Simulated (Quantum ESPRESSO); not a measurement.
# ZrSeS (P3m1) in Quantum ESPRESSO: equation of state, part 2 of 2

Quantum ESPRESSO 7.5.

## Step 8: Single point, PBE, 26.83 Å³/atom

pw.in reads:

```
&CONTROL
  calculation = 'scf'
  prefix = 'pwscf'
  outdir = './tmp'
  pseudo_dir = './pseudo'
  tprnfor = .true.
  tstress = .true.
  disk_io = 'nowf'
/
&SYSTEM
  ibrav = 0
  nat = 3
  ntyp = 3
  ecutwfc = 55
  ecutrho = 440
  nbnd = 19
  occupations = 'smearing'
  smearing = 'fd'
  degauss = 0.00367493
/
&ELECTRONS
  conv_thr = 6d-10
  electron_maxstep = 120
  mixing_beta = 0.5
/
ATOMIC_SPECIES
Zr    91.2240 Zr_pbe_v1.uspp.F.UPF
Se    78.9710 Se_pbe_v1.uspp.F.UPF
S     32.0600 s_pbe_v1.4.uspp.F.UPF
CELL_PARAMETERS angstrom
   3.8235723854    0.0000000000    0.0000000000
  -1.9117861927    3.3113108189    0.0000000000
   0.0000000000    0.0000000000    6.3571033292
ATOMIC_POSITIONS crystal
Zr     0.0000000000    0.0000000000    0.0125095500
Se     0.6666666667    0.3333333333    0.7533784300
S      0.3333333333    0.6666666667    0.2341120300
K_POINTS automatic
8 8 5 0 0 0
```

Potentials or basis: SSSP 1.3 efficiency PBE.

The run is started by

```
$ OMP_NUM_THREADS=1 pw.x -in pw.in > pw.out
```

pw.out:

```text
This program is part of the open-source Quantum ESPRESSO suite
     for quantum simulation of materials; please cite
[... 9 lines left out ...]
     --------------------
     sticks:   dense  smooth     PW     G-vecs:    dense   smooth      PW
     Sum        1585     793    235                84717    29949    4669

     Using Slab Decomposition

     bravais-lattice index     =            0
     lattice parameter (alat)  =       7.2255  a.u.
     unit-cell volume          =     543.1567 (a.u.)^3
     number of atoms/cell      =            3
     number of atomic types    =            3
     number of electrons       =        24.00
     number of Kohn-Sham states=           19
     kinetic-energy cutoff     =      55.0000  Ry
     charge density cutoff     =     440.0000  Ry
     scf convergence threshold =      6.0E-10
     mixing beta               =       0.5000
     number of iterations used =            8  plain     mixing
     Exchange-correlation=  SLA  PW   PBX  PBC
                           (   1   4   3   4   0   0   0)

     celldm(1)=   7.225505  celldm(2)=   0.000000  celldm(3)=   0.000000
     celldm(4)=   0.000000  celldm(5)=   0.000000  celldm(6)=   0.000000

     crystal axes: (cart. coord. in units of alat)
               a(1) = (   1.000000   0.000000   0.000000 )
               a(2) = (  -0.500000   0.866025   0.000000 )
               a(3) = (   0.000000   0.000000   1.662608 )

     reciprocal axes: (cart. coord. in units 2 pi/alat)
               b(1) = (  1.000000  0.577350 -0.000000 )
               b(2) = (  0.000000  1.154701  0.000000 )
               b(3) = (  0.000000 -0.000000  0.601465 )

     PseudoPot. # 1 for Zr read from file:
     Zr_pbe_v1.uspp.F.UPF
     Pseudo is Ultrasoft + core correction, Zval = 12.0
     Generated by new atomic code, or converted to UPF format
     Using radial grid of  887 points,  6 beta functions with:
                l(1) =   0
                l(2) =   0
                l(3) =   1
                l(4) =   1
                l(5) =   2
                l(6) =   2
     Q(r) pseudized with  6 coefficients,  rinner =    1.200   1.200   1.200
                                                       1.200   1.200

     PseudoPot. # 2 for Se read from file:
     Se_pbe_v1.uspp.F.UPF
     Pseudo is Ultrasoft + core correction, Zval =  6.0
     Generated by new atomic code, or converted to UPF format
     Using radial grid of  877 points,  6 beta functions with:
                l(1) =   0
                l(2) =   0
                l(3) =   1
                l(4) =   1
                l(5) =   2
                l(6) =   2
     Q(r) pseudized with  8 coefficients,  rinner =    1.300   1.300   1.300
                                                       1.300   1.300

     PseudoPot. # 3 for S  read from file:
     s_pbe_v1.4.uspp.F.UPF
     Pseudo is Ultrasoft + core correction, Zval =  6.0
     Generated by new atomic code, or converted to UPF format
     Using radial grid of  907 points,  6 beta functions with:
                l(1) =   0
                l(2) =   0
                l(3) =   1
                l(4) =   1
                l(5) =   2
                l(6) =   2
     Q(r) pseudized with  8 coefficients,  rinner =    1.300   1.300   1.300
                                                       1.300   1.300

     atomic species   valence    mass     pseudopotential
     Zr               12.00    91.22400     Zr( 1.00)
     Se                6.00    78.97100     Se( 1.00)
     S                 6.00    32.06000     S ( 1.00)

      6 Sym. Ops. (no inversion) found

   Cartesian axes

     site n.     atom                  positions (alat units)
         1        Zr     tau(   1) = (   0.0000000   0.0000000   0.0207985  )
         2        Se     tau(   2) = (   0.5000000   0.2886751   1.2525733  )
         3        S      tau(   3) = (  -0.0000000   0.5773503   0.3892366  )

     number of k points=    40  Fermi-Dirac smearing, width (Ry)=  0.0037
                       cart. coord. in units 2pi/alat
        k(    1) = (   0.0000000   0.0000000   0.0000000), wk =   0.0062500
        k(    2) = (   0.0000000   0.0000000   0.1202929), wk =   0.0125000
        k(    3) = (   0.0000000   0.0000000   0.2405858), wk =   0.0125000
        k(    4) = (   0.0000000   0.1443376   0.0000000), wk =   0.0375000
        k(    5) = (   0.0000000   0.1443376   0.1202929), wk =   0.0375000
        k(    6) = (   0.0000000   0.1443376   0.2405858), wk =   0.0375000
[... 32 lines left out ...]
        k(   39) = (  -0.1250000  -0.5051815   0.1202929), wk =   0.0750000
        k(   40) = (  -0.1250000  -0.5051815   0.2405858), wk =   0.0750000

     Dense  grid:    84717 G-vectors     FFT dimensions: (  50,  50,  81)

     Smooth grid:    29949 G-vectors     FFT dimensions: (  36,  36,  60)

     Initial potential from superposition of free atoms

     starting charge      23.9977, renormalised to      24.0000

     negative rho (up, down):  6.016E-02 0.000E+00
     Starting wfcs are   21 randomized atomic wfcs

     Self-consistent Calculation

     iteration #  1     ecut=    55.00 Ry     beta= 0.50
     Davidson diagonalization with overlap
     ethr =  1.00E-02,  avg # of iterations =  3.9

     Threshold (ethr) on eigenvalues was too large:
     Diagonalizing with lowered threshold

     Davidson diagonalization with overlap
     ethr =  8.19E-04,  avg # of iterations =  1.1

     negative rho (up, down):  6.122E-02 0.000E+00

     total energy              =    -167.11396330 Ry
     estimated scf accuracy    <       0.19365846 Ry

     iteration #  2     ecut=    55.00 Ry     beta= 0.50
     Davidson diagonalization with overlap
     ethr =  8.07E-04,  avg # of iterations =  2.0

     negative rho (up, down):  6.148E-02 0.000E+00

     total energy              =    -167.13073643 Ry
     estimated scf accuracy    <       0.16754878 Ry

     iteration #  3     ecut=    55.00 Ry     beta= 0.50
     Davidson diagonalization with overlap
     ethr =  6.98E-04,  avg # of iterations =  1.7
[... 51 lines left out ...]
     iteration #  9     ecut=    55.00 Ry     beta= 0.50
     Davidson diagonalization with overlap
     ethr =  3.88E-10,  avg # of iterations =  2.4

     negative rho (up, down):  6.247E-02 0.000E+00

     total energy              =    -167.17162555 Ry
     estimated scf accuracy    <          4.2E-09 Ry

     iteration # 10     ecut=    55.00 Ry     beta= 0.50
     Davidson diagonalization with overlap
     ethr =  1.75E-11,  avg # of iterations =  5.6

     negative rho (up, down):  6.247E-02 0.000E+00

     End of self-consistent calculation

          k = 0.0000 0.0000 0.0000 (  3791 PWs)   bands (ev):

   -43.5065 -21.5093 -21.4099 -21.4099  -6.6531  -5.5658   1.8415   3.2812
     3.2812   5.7888   5.9619   5.9619   7.2386   7.2386   7.8832  10.3563
    10.3563  10.6979  11.4427

          k = 0.0000 0.0000 0.1203 (  3772 PWs)   bands (ev):

   -43.5065 -21.5093 -21.4099 -21.4099  -6.6060  -5.6363   2.0484   3.2890
     3.2890   5.2992   5.9307   5.9307   7.2328   7.2328   8.0074  10.4350
    10.4350  11.1245  11.5895

          k = 0.0000 0.0000 0.2406 (  3742 PWs)   bands (ev):

   -43.5065 -21.5094 -21.4099 -21.4099  -6.5128  -5.7666   2.4985   3.3018
     3.3018   4.5139   5.8811   5.8811   7.2231   7.2231   8.1102  10.5670
    10.5670  11.5843  12.2894
[... 187 lines left out ...]
          k = 0.0000-0.4330 0.1203 (  3732 PWs)   bands (ev):

   -43.4978 -21.5469 -21.4791 -21.4400  -5.8455  -5.6442   2.1517   3.0012
     3.5150   3.6329   4.5041   4.8999   6.9085   8.5349   8.7250  10.6912
    11.0344  12.0136  13.4517

          k = 0.0000-0.4330 0.2406 (  3752 PWs)   bands (ev):

   -43.4978 -21.5469 -21.4792 -21.4400  -5.8593  -5.6259   2.0584   2.7915
     3.4730   3.8743   4.7694   4.9770   6.8484   8.5516   8.7352  10.5163
    10.8011  11.9010  12.9043

          k =-0.1250-0.3608 0.1203 (  3747 PWs)   bands (ev):

   -43.4989 -21.5219 -21.4832 -21.4448  -5.9218  -5.6698   2.5286   2.8618
     3.3145   3.7290   4.4702   4.9588   7.4333   8.1156   8.7800  10.0808
    10.7655  12.9557  13.9795

          k =-0.1250-0.3608 0.2406 (  3752 PWs)   bands (ev):

   -43.4989 -21.5219 -21.4832 -21.4448  -5.8707  -5.7224   2.3880   2.7514
     3.4443   3.9328   4.5159   4.9795   7.3854   8.1018   8.8031  10.1280
    10.4037  12.9977  13.5873

          k =-0.1250-0.5052 0.1203 (  3729 PWs)   bands (ev):

   -43.4963 -21.5569 -21.4743 -21.4582  -5.7732  -5.5642   2.0132   2.9510
     3.4859   3.7827   4.2967   4.5422   7.2896   8.4800   8.7739  10.3341
    11.0891  12.4076  13.4852

          k =-0.1250-0.5052 0.2406 (  3730 PWs)   bands (ev):

   -43.4963 -21.5569 -21.4744 -21.4582  -5.8016  -5.5312   1.9628   2.7866
     3.4557   3.8460   4.4585   4.7588   7.1816   8.4888   8.7558  10.2982
    11.1799  12.1187  12.9740

     the Fermi energy is     6.3285 ev

!    total energy              =    -167.17162556 Ry
     estimated scf accuracy    <          5.5E-10 Ry
     smearing contrib. (-TS)   =      -0.00000152 Ry
     internal energy E=F+TS    =    -167.17162404 Ry

     The total energy is F=E-TS. E is the sum of the following terms:
     one-electron contribution =     -57.98624960 Ry
     hartree contribution      =      36.11635963 Ry
     xc contribution           =     -55.82565540 Ry
     ewald contribution        =     -89.47607867 Ry

     convergence has been achieved in  10 iterations

     negative rho (up, down):  6.247E-02 0.000E+00

     Forces acting on atoms (cartesian axes, Ry/au):

     atom    1 type  1   force =     0.00000000    0.00000000    0.00361368
     atom    2 type  2   force =     0.00000000   -0.00000000    0.01831963
     atom    3 type  3   force =     0.00000000    0.00000000   -0.02193330

     Total force =     0.028805     Total SCF correction =     0.000039

     Computing stress (Cartesian axis) and pressure

     negative rho (up, down):  6.247E-02 0.000E+00
          total   stress  (Ry/bohr**3)                   (kbar)     P=      -37.73
  -0.00029501  -0.00000000   0.00000000          -43.40       -0.00        0.00
   0.00000000  -0.00029501  -0.00000000            0.00      -43.40       -0.00
   0.00000000  -0.00000000  -0.00017939            0.00       -0.00      -26.39

=------------------------------------------------------------------------------=
   JOB DONE.
=------------------------------------------------------------------------------=
```

Results:

```
Free energy            : -2274.4858 eV
Pressure               : -3.8 GPa
Largest force          : 0.564 eV/Å
Band gap on the k mesh : 0.77 eV, indirect (least direct gap 1.28 eV)
```

Caveat: an odd mesh through Γ misses points on the zone boundary, where band edges often lie; this functional lacks dispersion, which binds the layers, so the pressure and a relaxed spacing across them are unreliable.

## Step 9: Equation of state, PBE

Potentials or basis: SSSP 1.3 efficiency PBE.

No new run: the results of the series are fitted here.

What came out:

| Quantity | Value |
| --- | --- |
| Equilibrium volume | 25.46 Å³/atom |
| Bulk modulus at fixed shape and positions | 80 GPa |
| Pressure derivative of the bulk modulus | 4.1 |

Energy against volume, from the lowest point:
```csv
volume (Å³/atom),energy (meV/atom)
23.792,30.23
24.298,14.02
24.804,4.15
25.311,0.00
25.817,1.02
26.323,6.72
26.829,16.64
```

Caveat: the cell was scaled at fixed shape and fractional positions, which overstates the stiffness of a crystal with free parameters, most of all of layers and chains; this functional lacks dispersion, which binds the layers, so the pressure and a relaxed spacing across them are unreliable.
